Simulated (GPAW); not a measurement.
A run of GPAW 26.7.0 is set up as follows.

File run.py:

```python
from ase import Atoms
from ase.filters import FrechetCellFilter
from ase.io import write
from ase.optimize import BFGS
from gpaw import GPAW, PW, setup_paths

setup_paths.insert(0, '.')

atoms = Atoms(['S', 'Mg'],
              cell=[[0.0, 2.60165, 2.60165],
                    [2.60165, 0.0, 2.60165],
                    [2.60165, 2.60165, 0.0]],
              scaled_positions=[[0.5, 0.5, 0.5],
                                [0.0, 0.0, 0.0]],
              pbc=True)

calc = GPAW(mode=PW(800),
            xc='PBEsol',
            kpts={'size': (9, 9, 9), 'gamma': True},
            occupations={'name': 'fermi-dirac', 'width': 0.05},
            nbands=16,
            convergence={'density': 1e-05, 'forces': 0.0001},
            maxiter=150,
            txt='gpaw.txt')
atoms.calc = calc
opt = BFGS(FrechetCellFilter(atoms), trajectory='relax.traj', logfile='-')
done = opt.run(fmax=0.02, steps=60)
calc.write('gs.gpw')
write('result.traj', atoms)
print('Converged:', done)
print('Cell:', atoms.cell.cellpar().round(4))
print('Volume:', round(atoms.get_volume(), 4))
print(atoms.get_scaled_positions().round(5))
```

Potentials or basis: PAW data sets generated in the run's folder for this functional, pw.

Run with:

```bash
$ gpaw-setup -f PBEsol Mg S
$ OMP_NUM_THREADS=1 python run.py
```

(1) What does it give for the space group after relaxing (to 0.05 Å)?

(2) What does it give for the relaxed cell?

(3) Estimate the band gap on the k mesh.

(4) Predict the relaxed volume.

## Answers

(1) Fm-3m (No. 225).

(2) a = 3.665 Å, b = 3.665 Å, c = 3.665 Å, α = 60.00°, β = 60.00°, γ = 60.00°.

(3) 2.87 eV, indirect (least direct gap 3.69 eV).

(4) 17.40 Å³/atom.

Caveat: the real-space grid changes only in steps as the cell moves; an odd mesh through Γ misses points on the zone boundary, where band edges often lie.

The PBEsol cell relaxation behind this (2 atoms in its input) took 39 s (wall time) on one thread of Arm Neoverse V2. The host was shared with other jobs, which can slow a run.
